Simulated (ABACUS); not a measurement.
Runs of ABACUS 3.10.1 on ZrSe2. Symmetry: P-3m1, No. 164, trigonal system. Conventional cell: a = 3.798 Å, b = 3.798 Å, c = 6.192 Å, α = 90.00°, β = 90.00°, γ = 120.00°. Around Zr (site symmetry -3m) lie 6 Se at 2.68 Å. Around Se (site symmetry 3m) lie 3 Zr at 2.68 Å. 

```csv
task,level,potentials or basis,cell,k mesh,cutoff (eV),SCF threshold on the density,eigensolver,gap on the mesh (eV),pressure (GPa),V0 of scaled cells (Å³/atom),B0 (GPa),largest force (eV/Å)
equation of state,PBE,"PseudoDojo NC SR 0.4.1 PBE standard, DZP LCAO (the cutoffs set its grid)",as given,8 × 8 × 5,1361,1e-07,genelpa,-,-,(c),76,-
equation of state,PBEsol,"GBRV ultrasoft 1.5 PBE, plane waves",as given,6 × 6 × 4,544,1e-08,dav,-,-,(a),(b),-
single point,PBE,"PseudoDojo NC SR 0.4.1 PBE standard, DZP LCAO (the cutoffs set its grid)","atoms moved at random, drawn with an rms of 0.05 Å",8 × 8 × 5,1361,1e-07,genelpa,0.36,2.1,-,-,0.36
single point,PBE,"PseudoDojo NC SR 0.4.1 PBE standard, TZDP LCAO (the cutoffs set its grid)",as given,8 × 8 × 5,1361,1e-07,genelpa,0.40,2.2,-,-,0.35
single point,PBE,"PseudoDojo NC SR 0.4.1 PBE standard, DZP LCAO (the cutoffs set its grid)",as given,8 × 8 × 5,1361,1e-07,genelpa,0.41,2.5,-,-,0.40
```

Alike in all rows: no spin polarisation; smearing fermi-dirac 0.05 eV.

Estimate the missing entries.

(a) 25.44; (b) 79; (c) 26.60.

Caveats: the atomic orbitals were generated for these runs and aren't a published set (some runs); this functional lacks dispersion, which binds the layers, so the pressure and a relaxed spacing across them are unreliable (some runs); the basis of atomic orbitals isn't converged, which shifts pressures, moduli and gaps (some runs); an odd mesh through Γ misses points on the zone boundary, where band edges often lie (some runs); the cell was scaled at fixed shape and fractional positions, which overstates the stiffness of a crystal with free parameters, most of all of layers and chains (some runs); the potentials were made for another functional, which shifts forces and pressure (some runs).

A k mesh can miss the band edges, and the runs leave out spin-orbit coupling on Se, Zr.

Wall times with 3 atoms in the input, where recorded: PBE single point (3 runs), 7 to 12 s each; PBE equation of state, 48 s. They ran on 4 MPI ranks of AMD EPYC 7B13 (Zen 3). Launch command: `OMP_NUM_THREADS=1 mpirun -np 4 abacus > log`. Each time covers all that its run computed. The hosts were shared, so the times are rough.
